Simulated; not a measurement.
**SCF questions for SnO**

SnO is taken as an experimental structure (space group P4/nmm), 4 atoms in the cell. Sizeable forces remain on the atoms, so the positions aren't those of the computed minimum. Source: COD entry 7206470; the sample's temperature and pressure aren't taken into account, and it need not be the stable phase.

```
Sn O
1.0
     3.84940    0.00000    0.00000
     0.00000    3.84940    0.00000
     0.00000    0.00000    4.89400
Sn O
2 2
Cartesian
  1.9247 0.0000 1.1633
  0.0000 1.9247 3.7307
  0.0000 0.0000 0.0000
  1.9247 1.9247 0.0000
```

Numbers behind element symbols give the atom's place in this list.

Computed with DFT, r2SCAN, PAW, plane waves, scalar-relativistic (development build ahead of 0.2.0).

```yaml
plane_wave_cutoff: 500 eV
k_point_mesh: 5×5×4 (Γ-centred)
occupations: Fermi–Dirac smearing, 0.1 eV
spin: off
```

The starting density is a sum of atomic densities corrected by a trained network, so it is already close to self-consistency.

Gaps of semilocal functionals run low against measured ones.

Default run: converged in 7 iterations, with a gap of 0.72 eV on the k-mesh. The search for lower states is off, and runs that name a mixer don't switch to direct minimisation.

Problem. Outcome with linear mixing, β 0.5, no preconditioner (limit 70 iterations)?

Solution. Converged in 51 iterations: the same free energy.

Problem. Outcome with direct minimisation (limit 150 iterations)?

Solution. Converged in 6 iterations: the same free energy.

Problem. Outcome with k-point mesh 3x3x2 (limit 70 iterations)?

Solution. Converged in 8 iterations: free energy shifted by -2.0 meV/atom, forces change by up to 0.040 eV/Å, pressure -3.2 GPa against -3.1.

Problem. Change to Broyden, β 0.7, history 8, no preconditioner (limit 70 iterations). Does it converge, and to what?

Solution. Converged in 7 iterations: the same free energy.

Problem. What happens with 1 band beyond the filled ones (limit 70 iterations)?

Solution. Converged in 7 iterations: the same free energy.

Problem. Rank these settings by the iterations they needed, fewest first.
A. Broyden, β 0.7, preconditioner Kerker
B. 1 band beyond the filled ones
C. linear mixing, β 0.2, no preconditioner
D. linear mixing, β 0.5, no preconditioner
E. direct minimisation

Solution. E (6), B (7), A (8), C (29), D (51).

Run times: 8 timed runs behind this (inputs of 4 atoms) took 1.8 to 12 s of wall time each (median 3 s), on 2 threads of Arm Neoverse V2. Launch command: `dft run input.yaml --threads 2 --pin off --max-ram 5120MiB --backend cpu --events-out ev --progress --plain --runs-dir out`. The hosts were shared with other jobs, which can slow a run.
